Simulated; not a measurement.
**What moves the field gradients of Zr₃N₄?**

Cell of run 1: an entry of the Crystallography Open Database (COD), atoms as given.

```cif
data_Zr3N4
_symmetry_space_group_name_H-M 'I-43d'
_symmetry_Int_Tables_number 220
_cell_length_a 6.7400
_cell_length_b 6.7400
_cell_length_c 6.7400
_cell_angle_alpha 90.000
_cell_angle_beta 90.000
_cell_angle_gamma 90.000
loop_
_atom_site_label
_atom_site_type_symbol
_atom_site_symmetry_multiplicity
_atom_site_Wyckoff_symbol
_atom_site_fract_x
_atom_site_fract_y
_atom_site_fract_z
Zr Zr 12 a 0.3750 0.0000 0.2500
N N 16 c 0.0630 0.0630 0.0630
```

One atom of each set is listed; the run and its k-mesh use a cell of 14 atoms with edges of 5.84, 5.84, 5.84 Å.

Relaxed positions (PBE, cell held):

Zr (0.3750, 0.0000, 0.2500)
N (0.0687, 0.0687, 0.0687)

All runs are DFT with the program (plane waves and PAW, scalar-relativistic unless spin–orbit coupling is named, Γ-centred meshes, Fermi–Dirac smearing where given) in this cell.

Run 1: PBE, gradients read without the response of the cores, atoms as given; 420 eV, 6×6×6 k-points, smearing 0.02 eV.
Run 2: PBE, gradients read without the response of the cores, atoms relaxed; 420 eV, 6×6×6 k-points, smearing 0.02 eV.
Run 3: r2SCAN, gradients read without the response of the cores, at the relaxed atoms; 500 eV, 6×6×6 k-points, smearing 0.02 eV.

```csv
run,Zr V_zz (η),N V_zz (η)
1,13.90 (0.00),0.91 (0.00)
2,9.92 (0.00),0.59 (0.00)
3,?,?
```

V_zz in 10²¹ V/m².

(1) Estimate the row of run 3.

## Answers

(1) Zr: 10.05 (0.00); N: 0.63 (0.00). It lies nearest to run 2, from whose tensors on these sites it differs by 0.13 at most (largest principal value of the difference, on Zr). Taken one at a time, the positions of the atoms (as given or relaxed) move the tensors on these sites by up to 3.98 (largest principal value of the change, on Zr), the functional (r2SCAN with its higher cutoff) by 0.13 (Zr).

Without spin–orbit coupling (the program notes it for Zr) the gradients can shift by some per cent, and by up to a factor of two, as the program warns. In runs 1, 2 the gap is small for the k-mesh or the smearing, and small gradients can still move by 0.1 × 10²¹ V/m² or more. In run 1 the atoms aren't at the calculated equilibrium (largest force 0.32 eV/Å). The cell isn't the equilibrium one in run 1 (calculated pressure 8 GPa), and the entry's cell may itself be off.

Cost: 3 timed runs behind this (inputs of 14 atoms) needed 10 to 28 s of wall time each, on one thread of AMD EPYC 9R14 (Zen 4). Launch command: `dft run input.yaml --threads 1 --pin off --max-ram 3072MiB --backend cpu --events-out ev --progress --plain --runs-dir out`. The hosts were shared with other jobs. The program was a development build.
